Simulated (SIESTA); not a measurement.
Si under changes of volume

One of the cells (13.979 Å³/atom); the others are scaled copies at fixed shape and fractional positions:

```xyz
1
Lattice="-1.6269 1.6269 1.3203 1.6269 -1.6269 1.3203 1.6269 1.6269 -1.3203" Properties=species:S:1:pos:R:3 pbc="T T T"
Si    0.0000    0.0000    0.0000
```

This isn't the form of Si at room conditions, which is diamond.

```yaml
Program: SIESTA 5.4.2
Functional: LDA
Potentials_or_basis: PseudoDojo 0.4 standard (LDA files)
Basis: DZP (energy shift 0.003 Ry)
Grid_cutoff: 500 Ry
Energy_shift: 0.003 Ry
k_mesh: 13 × 13 × 13
Occupations: fermi-dirac, width 0.05 eV
Spin: no spin polarisation
```

```tsv
volume (Å³/atom)	energy over the lowest point (meV/atom)	pressure (GPa)
13.140	?	?
13.420	9.22	4.9
13.699	2.69	2.6
13.979	0.00	0.5
14.258	0.77	-1.3
14.538	4.48	-2.8
14.818	10.61	-4.2
```

Q: What does the run at 13.140 Å³/atom give?

A: Energy over the lowest point 19.83 meV/atom; pressure 7.4 GPa.

Worked out: A Birch-Murnaghan fit of order 3 (a polynomial in V^(-2/3)) to the other rows has its minimum at 14.05 Å³/atom with B0 = V·E''(V) = 94 GPa and B' = 6.7 at fixed shape and positions, which overstates the stiffness. It gives 20.41 meV/atom at 13.140 Å³/atom, against the run's 19.83, and -dE/dV = 7.9 GPa, against 7.4.

Energies are extrapolated to zero smearing.

Caveats: the basis of atomic orbitals isn't converged, which shifts pressures, moduli and gaps.

Run times: 7 timed runs behind this (LDA single point) took 23 to 27 s of wall time each (median 25 s), on one thread of Intel Xeon Platinum 8375C (Ice Lake). Launch command of the longest: `siesta Si.fdf > Si.out 2>&1`. The hosts were shared, so the times are rough.
